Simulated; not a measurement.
# AlPt: one cell under several functionals, part 2 of 2

Aim: hold the geometry of AlPt and change the functional (LDA, PBEsol, PBE), with LAPW and PAW, to see how pressure and electronic structure move. Some runs scale the volume too.

Several functionals; a Materials Project cell.

## Step 11: PBE, PAW

input.yaml

```yaml
crystal:
  lattice:
    - [3.091546, 0.0, 0.0]
    - [0.0, 3.091546, 0.0]
    - [0.0, 0.0, 3.091546]
  atoms:
    - { symbol: Al, position: [0.0, 0.0, 0.0] }
    - { symbol: Pt, position: [0.5, 0.5, 0.5] }
kpoints:
  mp_grid: { grid: [11, 11, 11] }
  band_path:
    path:
      - [0.0, 0.0, 0.0]
      - [0.0, 0.5, 0.0]
      - [0.5, 0.5, 0.0]
      - [0.0, 0.0, 0.0]
      - [0.5, 0.5, 0.5]
      - [0.0, 0.5, 0.0]
      - [0.5, 0.5, 0.5]
      - [0.5, 0.5, 0.0]
    npoints: 5
scf:
  occupations: { method: fermi_dirac, width: 0.03 }
hamiltonian:
  xc: pbe
  pseudopotentials: { kind: paw }
output:
  forces: true
  stress: true
  eigenvalues: true
  efg: { contact_densities: true }
```

The program printed, cut to the lines that bear on the results:

```text
Pt: output.efg is read without spin–orbit coupling, which moves field gradients at and beside such atoms by some per cent and up to a factor of two; PAW files take it under magnetization.noncollinear and magnetization.spin_orbit
[...]
Pseudopotentials: kind: paw
Pseudopotential: Al, paw, valence charge 3, recommended cutoff 420 eV (normal)
Pseudopotential: Pt, paw, valence charge 18, recommended cutoff 420 eV (normal)
Functional definition: PBE
[...]
Crystal: 2 atoms, lattice volume = 29.548 Å³
Basis set: ecut = 420 eV, 587 PW (Γ), exchange–correlation on 48×48×48 points (8 copies of the dense FFT grid, shifted against one another)
Bands: 15, of which v1, the nominal top of the filled ones, is band 11 counted from 1 (10 counted from 0)
Symmetry: 48 space group operations
Space group: Pm-3m (ITA 221), of the structure as read, at distance tolerance 3.1e-5 Å
k-points: 56 of 1331
[...]
--- Forces (eV/Å), atoms counted from 1 ---
  atom   1  Al    -0.00000000     0.00000000     0.00000000
  atom   2  Pt     0.00000000    -0.00000000     0.00000000
[...]
--- Stress (GPa, compression-positive) ---
       -0.250573      -0.000000       0.000000
       -0.000000      -0.250573       0.000000
        0.000000       0.000000      -0.250573
  P = ⅓ Tr σ = -0.2506 GPa (-2.506 kbar)
--- PAW observables at the nuclei: V_zz in 10²¹ V/m², potentials from the cell's mean, atoms counted from 1 ---
  atom   1  Al V_zz =    -0.000000   η = 0.0000   by run symmetry: forbidden
            electrostatic potential = -1239.576438 V   contact ρ = 10081.688956 e/Å³
  atom   2  Pt V_zz =    +0.000000   η = 0.0000   by run symmetry: forbidden
            electrostatic potential = -16120.762938 V   contact ρ = 12084536.443477 e/Å³
--- Band table (eV; the first three rows and the last of 56) ---
  k-point 0: bands = ["-81.9304", "-36.1531", "-36.1531", "-36.1531", "5.3854", "11.3473", "11.3473", "14.2999", "14.2999", "14.2999", "20.7888", "20.7888", "20.7888", "25.9108", "25.9108"]
[...]
```

Wall time 3.2 s (1 thread, shared host).

In short: pressure -0.25 GPa; no gap.

## Step 12: PBE, LAPW, volume × 0.96

input.yaml

```yaml
crystal:
  lattice:
    - [3.0497632294, 0.0, 0.0]
    - [0.0, 3.0497632294, 0.0]
    - [0.0, 0.0, 3.0497632294]
  atoms:
    - { symbol: Al, position: [0.0, 0.0, 0.0] }
    - { symbol: Pt, position: [0.5, 0.5, 0.5] }
kpoints:
  mp_grid: { grid: [11, 11, 11] }
scf:
  occupations: { method: fermi_dirac, width: 0.03 }
hamiltonian:
  xc: pbe
  pseudopotentials: { kind: all_electron, lapw: { basis_error: 0.001 } }
output:
  forces: true
  stress: true
  eigenvalues: true
```

The program printed, cut to the lines that bear on the results:

```text
LAPW: plane waves up to 7.889 Å⁻¹, error target 1.0e-3 eV per atom; small_component_spin mean_spin; Al in spheres of 1.175 Å, 11 of its electrons in bands, Dirac shells []; Pt in spheres of 1.466 Å, 42 of its electrons in bands, Dirac shells []
[...]
[... 4 set-up lines as earlier in the session ...]
[...]
Crystal: 2 atoms, lattice volume = 28.366 Å³
Basis set: ecut = 237.13220246482695 eV, 251 PW (Γ), exchange–correlation at level 2
Bands: 32, of which v1, the nominal top of the filled ones, is band 27 counted from 1 (26 counted from 0)
[... 2 set-up lines as earlier in the session ...]
k-points: 56 of 1331
[...]
SCF iter   1: F=—  HF=-507567.135779 eV  |F-HF|=—  |Δ(HF+E_count)|=         —  Δρ=2.58e-2  dr2=1.15e-1  ethr=2.15e-4  ⟨swp⟩=2.9  Hψ=11571  notcnv=0
[...]
the basis was enlarged: its passes take 271.7 KiB over the memory plan, 1 of 1 planned eigensolver slots
[...]
SCF iter   9: F=-507566.658159 eV  HF=-507566.658159 eV  |F-HF|=2.33e-9  |Δ(HF+E_count)|=   2.92e-7  Δρ=9.16e-6  dr2=2.23e-8  ethr=1.14e-9  ⟨swp⟩=2.0  Hψ=5125  notcnv=0
[...]
SCF converged after 9 iterations
Free energy (F): -507566.658159 eV
[...]
E sigma→0 (E₀):  -507566.657261 eV
Entropy (-TS):   -0.001796 eV (-0.898 meV/atom)
Fermi energy:    21.884130 eV
[...]
--- Forces (eV/Å), atoms counted from 1 ---
  atom   1  Al    -0.00000000     0.00000000    -0.00000000
  atom   2  Pt     0.00000000     0.00000000     0.00000000
[...]
--- Stress (GPa, compression-positive) ---
        8.042130      -0.000000       0.000000
       -0.000000       8.042130       0.000000
        0.000000       0.000000       8.042130
  P = ⅓ Tr σ = 8.0421 GPa (80.421 kbar)
--- Band table (eV; the first three rows and the last of 56) ---
[...]
```

It took 9.8 s on 1 thread, shared host.

This run gives: pressure 8.04 GPa; no gap.

## Step 13: PBE, PAW, volume × 0.96

input.yaml: that of step 12 with these lines changed.

```diff
@@ -14,3 +14,3 @@
   xc: pbe
-  pseudopotentials: { kind: all_electron, lapw: { basis_error: 0.001 } }
+  pseudopotentials: { kind: paw }
 output:
@@ -19 +19,2 @@
   eigenvalues: true
+  efg: { contact_densities: true }
```

The program printed, cut to the lines that bear on the results:

```text
Pt: output.efg is read without spin–orbit coupling, which moves field gradients at and beside such atoms by some per cent and up to a factor of two; PAW files take it under magnetization.noncollinear and magnetization.spin_orbit
[...]
[... 4 set-up lines as earlier in the session ...]
[...]
Crystal: 2 atoms, lattice volume = 28.366 Å³
Basis set: ecut = 420 eV, 515 PW (Γ), exchange–correlation on 48×48×48 points (8 copies of the dense FFT grid, shifted against one another)
Bands: 15, of which v1, the nominal top of the filled ones, is band 11 counted from 1 (10 counted from 0)
[... 2 set-up lines as earlier in the session ...]
k-points: 56 of 1331
[...]
--- Forces (eV/Å), atoms counted from 1 ---
  atom   1  Al    -0.00000000     0.00000000     0.00000000
  atom   2  Pt     0.00000000    -0.00000000    -0.00000000
[...]
--- Stress (GPa, compression-positive) ---
        8.028737      -0.000000       0.000000
        0.000000       8.028737       0.000000
       -0.000000       0.000000       8.028737
  P = ⅓ Tr σ = 8.0287 GPa (80.287 kbar)
--- PAW observables at the nuclei: V_zz in 10²¹ V/m², potentials from the cell's mean, atoms counted from 1 ---
  atom   1  Al V_zz =    -0.000000   η = 0.0000   by run symmetry: forbidden
            electrostatic potential = -1240.798544 V   contact ρ = 10081.622494 e/Å³
  atom   2  Pt V_zz =    -0.000000   η = 0.0000   by run symmetry: forbidden
            electrostatic potential = -16121.745193 V   contact ρ = 12084553.177554 e/Å³
--- Band table (eV; the first three rows and the last of 56) ---
  k-point 0: bands = ["-81.1698", "-35.3967", "-35.3967", "-35.3967", "5.8953", "11.9204", "11.9204", "15.0836", "15.0836", "15.0836", "21.7541", "21.7541", "21.7541", "26.9470", "26.9470"]
[...]
```

Wall time 2.5 s (1 thread, shared host).

Read from it: pressure 8.03 GPa; no gap.

## Step 14: Comparison

| run | pressure (GPa) | SCF cycles, all passes |
| --- | --- | --- |
| LDA, LAPW | -9.76 | 10 |
| LDA, PAW | -9.81 | 6 |
| LDA, LAPW, volume × 1.04 | -15.62 | 10 |
| LDA, PAW, volume × 1.04 | -15.68 | 6 |
| PBEsol, LAPW | -5.71 | 10 |
| PBEsol, PAW | -5.75 | 6 |
| PBEsol, LAPW, volume × 0.96 | 2.16 | 9 |
| PBEsol, PAW, volume × 0.96 | 2.13 | 6 |
| PBE, LAPW | -0.22 | 10 |
| PBE, PAW | -0.25 | 6 |
| PBE, LAPW, volume × 0.96 | 8.04 | 9 |
| PBE, PAW, volume × 0.96 | 8.03 | 6 |

## Step 15: Summary of results

This closing draws on all 2 parts.

```
                             quantity       value
                 pressure, LDA (LAPW)   -9.76 GPa
              pressure, PBEsol (LAPW)   -5.71 GPa
                 pressure, PBE (LAPW)   -0.22 GPa
   pressure, LDA, LAPW, volume × 1.04  -15.62 GPa
pressure, PBEsol, LAPW, volume × 0.96    2.16 GPa
   pressure, PBE, LAPW, volume × 0.96    8.04 GPa
```

In words: LAPW pressures run LDA (-9.8 GPa) < PBEsol (-5.7 GPa) < PBE (-0.2 GPa); a lower pressure means a smaller equilibrium volume. A straight line through the two PBEsol volumes puts zero pressure near 14.35 Å³/atom. A straight line through the two PBE volumes puts zero pressure near 14.76 Å³/atom. Over the pairs set side by side here (LDA, LDA, PBEsol, PBEsol, PBE, PBE), PAW stays within 0.06 GPa of LAPW. Spin-orbit coupling is left out, though the cell holds Pt; in elements this heavy it can shift bands and gaps by tenths of an eV.
